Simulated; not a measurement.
ThTi2O6: a ladder of calculations

Cell of run 1: a structure deposited in the COD, atoms as given.

Space group C2/c (No. 15); a = 10.8080, b = 8.5800, c = 5.1960 Å, β = 115.25°.

| site | Wyckoff | site symmetry | x | y | z |
| --- | --- | --- | --- | --- | --- |
| Th | 4e | 2 | 0.5000 | 0.6910 | 0.7500 |
| Ti | 8f | 1 | 0.7300 | 0.9170 | 0.4400 |
| O7 | 8f | 1 | 0.6390 | 0.0890 | 0.5280 |
| O11 | 8f | 1 | 0.6390 | 0.7560 | 0.5300 |
| O15 | 8f | 1 | 0.1360 | 0.9570 | 0.6510 |

One atom of each set is listed; the run and its k-mesh use a cell of 18 atoms with edges of 6.90, 6.90, 5.20 Å.

Relaxed positions (PBE, cell held):

Th (0.5000, 0.6884, 0.7500)
Ti (0.7295, 0.9181, 0.4381)
O7 (0.6381, 0.0901, 0.5288)
O11 (0.6396, 0.7581, 0.5312)
O15 (0.1364, 0.9590, 0.6541)

All runs are DFT with the program (plane waves and PAW, scalar-relativistic unless spin–orbit coupling is named, Γ-centred meshes, Fermi–Dirac smearing where given) in this cell.

Run 1: PBE, atoms as given; 420 eV, 4×4×5 k-points, smearing 0.02 eV.
Run 2: PBE, atoms relaxed; 420 eV, 4×4×5 k-points, smearing 0.02 eV.
Run 3: r2SCAN, at the relaxed atoms; 500 eV, 4×4×5 k-points, smearing 0.02 eV.

| run | Th V_zz (η) | Ti V_zz (η) | O7 V_zz (η) |
| --- | --- | --- | --- |
| 1 | -20.5 (0.47) | -2.47 (0.78) | 1.63 (0.32) |
| 2 | -19.40 (0.71) | -2.95 (0.80) | 1.68 (0.30) |
| 3 | ? | ? | ? |

V_zz in 10²¹ V/m²; 3 of the 5 sets of like atoms are followed.

**Question.** Estimate the row of run 3.

**Answer.** Th: -19.84 (0.76); Ti: -2.91 (0.80); O7: 1.57 (0.42). It lies nearest to run 2, from whose tensors on these sites it differs by 0.93 at most (largest principal value of the difference, on Th). Taken one at a time, the positions of the atoms (as given or relaxed) move the tensors on these sites by up to 2.58 (largest principal value of the change, on Th), the functional (r2SCAN with its higher cutoff) by 0.93 (Th).

Leaving out spin–orbit coupling shifts gradients on Th by tens of per cent. In run 1 the atoms aren't at the calculated equilibrium (largest force 0.30 eV/Å).

Run times: 3 timed runs behind this (inputs of 18 atoms) took 27 to 90 s of wall time each, on one thread of Intel Xeon 6975P-C (Granite Rapids). Launch command: `dft run input.yaml --threads 1 --pin off --max-ram 3072MiB --backend cpu --events-out ev --progress --plain --runs-dir out`. The hosts were shared, so the times are rough. The program was a development build.
